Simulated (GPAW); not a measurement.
Ir:

```
Ir
1.0
     0.00000    1.91560    1.91560
     1.91560    0.00000    1.91560
     1.91560    1.91560    0.00000
Ir
1
Direct
  0.00000 0.00000 0.00000
```

| Item | Value |
| --- | --- |
| Program | GPAW 26.7.0 |
| Task | relaxation of cell and atoms |
| Functional | PBEsol |
| Dispersion | D3(BJ)+ATM |
| Potentials or basis | PAW data sets generated in the run's folder for this functional |
| Cutoff | 600 eV |
| Basis | pw |
| k mesh | 12 × 12 × 12 |
| Occupations | fermi-dirac, width 0.05 eV |
| Spin | no spin polarisation |

At the start: pressure -7.9 GPa; volume 14.06 Å³/atom.

Problem. How do energy, volume and symmetry change on relaxing?

Solution. Over 3 steps the energy falls by 7.0 meV/atom and the volume is 13.78 Å³/atom (-2.0 %); space group Fm-3m (No. 225, to 0.05 Å).

Step by step:
| step | energy change (eV) | largest force (eV/Å) | pressure (GPa) | volume (Å³) |
| --- | --- | --- | --- | --- |
| 1 | 0.0000 | 0.0000 | -7.93 | 14.06 |
| 2 | -0.0053 | 0.0000 | 3.92 | 13.65 |
| 3 | -0.0070 | 0.0000 | -0.12 | 13.78 |

Final structure:
```
CELL_PARAMETERS angstrom
0.00000 1.90279 1.90279
1.90279 0.00000 1.90279
1.90279 1.90279 0.00000
ATOMIC_POSITIONS crystal
Ir 0.00000 0.00000 0.00000
```

Caveat: the real-space grid changes only in steps as the cell moves; pairwise dispersion overbinds metals, which lowers pressure and volume.

The GPAW run behind this took 19 s of wall time on one thread of AMD EPYC 9R45 (Zen 5). The host was shared with other jobs.
